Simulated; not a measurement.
## NbN: phonons across the zone

Level of theory: DFT PBE, scalar-relativistic, plane waves, PAW. Plane waves to 420 eV; Γ-centred k mesh 18×18×8; Fermi-Dirac smearing of 0.15 eV. No spin polarisation. Phonons by linear response, acoustic sum rule imposed.

Equilibrium structure at this level:
```yaml
crystal:
  lattice:
    - [2.98481, 0.00000, 0.00000]
    - [-1.49241, 2.58492, 0.00000]
    - [0.00000, 0.00000, 5.56571]
  atoms:
    - { symbol: Nb, position: [0.33333, 0.66667, 0.25000] }
    - { symbol: Nb, position: [0.66667, 0.33333, 0.75000] }
    - { symbol: N, position: [0.00000, 0.00000, 0.00000] }
    - { symbol: N, position: [0.00000, 0.00000, 0.50000] }
```

It was relaxed at this level from a cell as deposited in COD. In a metal, frequencies and elastic constants depend on the k mesh and the smearing, soft modes and shear constants most. The q mesh is coarse, so values between its points are rough.

Force constants from linear response on a 3×3×1 q mesh.

Path: Γ–M–K–Γ–A–L–H–A | L–M | H–K. Only the points of the 3×3×1 mesh were computed; the rest is interpolation, which is rough on so few points. On the mesh no mode is imaginary. Distance along the path (Å⁻¹), then the branches (cm⁻¹, negative for imaginary):
```
0.000  0 0 0 168 168 331 431 431 464 464 602 635
0.304  81 82 129 179 192 316 445 456 468 479 592 629
0.608  150 150 203 232 240 284 471 476 508 508 567 614
0.911  193 197 222 254 277 299 484 488 518 549 550 598
1.215  208 214 230 242 291 322 487 493 507 554 563 593
1.391  213 216 232 240 289 318 491 497 506 551 560 592
1.566  219 228 234 239 284 311 500 503 507 543 553 589
1.742  223 228 248 249 275 302 500 512 520 533 543 586
1.917  226 226 258 262 262 298 498 523 523 532 532 585
2.268  212 220 238 249 269 301 496 511 521 531 542 591
2.619  167 167 217 247 256 272 482 484 515 516 556 608
2.970  92 94 147 183 198 312 449 462 469 483 589 627
3.320  0 0 0 168 168 331 431 431 464 464 602 635
3.462  35 35 64 165 165 324 432 432 463 463 604 634
3.603  67 67 125 156 156 305 435 435 459 459 608 631
3.744  97 97 142 142 182 274 441 441 453 453 613 626
3.885  122 122 122 122 232 232 447 447 447 447 620 620
4.189  142 142 160 160 235 235 456 456 466 466 612 612
4.492  179 179 214 214 251 251 474 474 506 506 591 591
4.796  208 208 228 228 290 290 486 486 536 536 571 571
5.100  219 219 230 230 306 306 490 490 542 542 568 568
5.276  219 219 234 234 304 304 494 494 541 541 565 565
5.451  219 219 244 244 296 296 503 503 539 539 557 557
5.627  219 219 259 259 286 286 513 513 537 537 548 548
5.802  219 219 269 269 278 278 519 519 535 535 544 544
6.153  216 216 246 246 285 285 505 505 536 536 556 556
6.504  192 192 222 222 259 259 483 483 514 514 583 583
6.854  147 147 170 170 236 236 459 459 471 471 609 609
7.205  122 122 122 122 232 232 447 447 447 447 620 620
7.276  217 221 227 232 303 309 490 491 536 547 565 572
7.417  213 222 225 237 298 315 489 492 524 555 559 580
7.558  210 217 228 240 294 319 488 493 514 556 560 588
7.699  208 215 229 242 291 321 487 493 508 554 563 592
7.770  219 219 269 269 278 278 519 519 535 535 544 544
7.911  220 220 268 268 270 286 519 519 527 535 535 560
8.052  222 222 264 266 266 292 512 520 520 534 534 574
8.193  224 224 259 263 263 296 502 522 522 533 533 582
8.334  226 226 258 262 262 298 498 523 523 532 532 585
```

The PBE phonon run behind this took 37 min of wall time on one thread of Arm Neoverse V1, with a peak memory of 2.3 GiB. Command: `dft run input.yaml --threads 1 --pin off --max-ram 2560MiB --backend cpu --events-out ev --progress --plain --runs-dir out`. The host was shared, so the time is rough. The program was a development build.
